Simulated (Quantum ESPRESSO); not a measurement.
A calculation with Quantum ESPRESSO 7.5 of YbSi2 (ASE script, structure from a P1 CIF):

File run.py:

```python
import numpy as np
from ase.calculators.espresso import Espresso, EspressoProfile
from ase.io import read

atoms = read('YbSi2.cif')
atoms.set_initial_magnetic_moments([1.0, 0.0, 0.0])

input_data = {
    'control': {'calculation': 'scf', 'prefix': 'pwscf', 'outdir': './tmp', 'tprnfor': True, 'tstress': True, 'disk_io': 'nowf'},
    'system': {'ecutwfc': 55.0, 'ecutrho': 440.0, 'nbnd': 27, 'input_dft': 'pbesol', 'occupations': 'smearing', 'smearing': 'fd', 'degauss': 0.00367493, 'nspin': 2},
    'electrons': {'conv_thr': 6e-10, 'electron_maxstep': 120, 'mixing_beta': 0.3},
}
pseudopotentials = {'Yb': 'Yb.paw.z_24.atompaw.wentzcovitch.v1.2.upf', 'Si': 'Si.pbe-n-rrkjus_psl.1.0.0.UPF'}
profile = EspressoProfile(command='mpirun -n 2 pw.x -nk 2', pseudo_dir='pseudo')
dft = Espresso(profile=profile, input_data=input_data, pseudopotentials=pseudopotentials, kpts=(8, 8, 7), koffset=(0, 0, 0))
atoms.calc = dft

print(f'energy {atoms.get_potential_energy():.8f} eV')
print('forces (eV/A)')
print(np.round(atoms.get_forces(), 6))
print('stress (eV/A^3, Voigt)')
print(np.round(atoms.get_stress(), 8))
print(f'Fermi level {dft.get_fermi_level():.4f} eV')
```

YbSi2.cif

```cif
data_YbSi2
_cell_length_a 3.77100000
_cell_length_b 3.77100000
_cell_length_c 4.09800000
_cell_angle_alpha 90.00000000
_cell_angle_beta 90.00000000
_cell_angle_gamma 120.00000000
_space_group_name_H-M_alt 'P1'
_space_group_name_Hall 'P 1'
_space_group_IT_number 1
loop_
_space_group_symop_operation_xyz
'x,y,z'
loop_
_atom_site_label
_atom_site_type_symbol
_atom_site_symmetry_multiplicity
_atom_site_Wyckoff_symbol
_atom_site_fract_x
_atom_site_fract_y
_atom_site_fract_z
_atom_site_occupancy
Yb1 Yb 1 a 0.0000000000 0.0000000000 0.0000000000 1
Si1 Si 1 a 0.6666666667 0.3333333333 0.5000000000 1
Si2 Si 1 a 0.3333333333 0.6666666667 0.5000000000 1
```

Potentials or basis: SSSP 1.3 efficiency PBE.

Launch:

```console
$ OMP_NUM_THREADS=1 python run.py
```

**Question.** Write the same calculation in another form: native input, structure typed inline.

**Answer.** As run:

The input pw.in:

```
&CONTROL
  calculation = 'scf'
  prefix = 'pwscf'
  outdir = './tmp'
  pseudo_dir = './pseudo'
  tprnfor = .true.
  tstress = .true.
  disk_io = 'low'
/
&SYSTEM
  ibrav = 0
  celldm(1) = 8
  nat = 3
  ntyp = 2
  ecutwfc = 55
  ecutrho = 440
  nbnd = 27
  input_dft = 'pbesol'
  occupations = 'smearing'
  smearing = 'fd'
  degauss = 0.00367493
  nspin = 2
  starting_magnetization(1) = 0.0417
  starting_magnetization(2) = 0
/
&ELECTRONS
  conv_thr = 6d-10
  electron_maxstep = 120
  mixing_beta = 0.3
/
ATOMIC_SPECIES
Yb   173.0540 Yb.paw.z_24.atompaw.wentzcovitch.v1.2.upf
Si    28.0850 Si.pbe-n-rrkjus_psl.1.0.0.UPF
CELL_PARAMETERS alat
  0.8907696519955   0.0000000000000   0.0000000000000
 -0.4453848259977   0.7714291475551   0.0000000000000
  0.0000000000000   0.0000000000000   0.9680122073396
ATOMIC_POSITIONS crystal
Yb     0.0000000000    0.0000000000    0.0000000000
Si     0.6666666667    0.3333333333    0.5000000000
Si     0.3333333333    0.6666666667    0.5000000000
K_POINTS automatic
8 8 7 0 0 0
```

The input pp_density.in:

```
&INPUTPP
  prefix = 'pwscf'
  outdir = './tmp'
  filplot = 'density.dat'
  plot_num = 0
/
&PLOT
  nfile = 1
  filepp(1) = 'density.dat'
  iflag = 3
  output_format = 6
  fileout = 'density.cube'
/
```

File pp_potential.in:

```
&INPUTPP
  prefix = 'pwscf'
  outdir = './tmp'
  filplot = 'potential.dat'
  plot_num = 11
/
&PLOT
  nfile = 1
  filepp(1) = 'potential.dat'
  iflag = 3
  output_format = 6
  fileout = 'potential.cube'
/
```

pp_spin.in

```
&INPUTPP
  prefix = 'pwscf'
  outdir = './tmp'
  filplot = 'spin.dat'
  plot_num = 6
/
&PLOT
  nfile = 1
  filepp(1) = 'spin.dat'
  iflag = 3
  output_format = 6
  fileout = 'spin.cube'
/
```

Potentials or basis: SSSP 1.3 efficiency PBE.

The run is started by

```bash
$ OMP_NUM_THREADS=1 mpirun -n 2 pw.x -nk 2 -in pw.in > pw.out
$ OMP_NUM_THREADS=1 mpirun -n 1 pp.x -in pp_density.in > pp_density.out
$ OMP_NUM_THREADS=1 mpirun -n 1 pp.x -in pp_potential.in > pp_potential.out
$ OMP_NUM_THREADS=1 mpirun -n 1 pp.x -in pp_spin.in > pp_spin.out
```

Both were run:

|  | ASE script, structure from a P1 CIF | native input, structure typed inline |
| --- | --- | --- |
| Pressure | 11.1 GPa | 11.1 GPa |
| Band gap on the k mesh | none (metal or under the smearing width) | none (metal or under the smearing width) |
| Net moment | 0.00 μB per cell | 0.00 μB per cell |
| Absolute moment | 0.00 μB per cell | 0.00 μB per cell |
| Valence electrons inside the program's atomic spheres | Yb 22.09; Si 1.57 | Yb 22.09; Si 1.57 |

Keys that steer only the numerical path or the files written may differ.

Caveat: the potentials were made for another functional, which shifts forces and pressure; spin-orbit coupling is left out, which moves the levels of the heavy elements; without U or exact exchange the f levels are misplaced, which can close gaps and shift moments and volumes.

Of two timed runs behind this (PBEsol single point; inputs of 3 atoms), the shorter took 2.3 min of wall time and the longer 2.4 min, on 2 MPI ranks of Arm Neoverse V1. The hosts were shared with other jobs, which can slow a run.
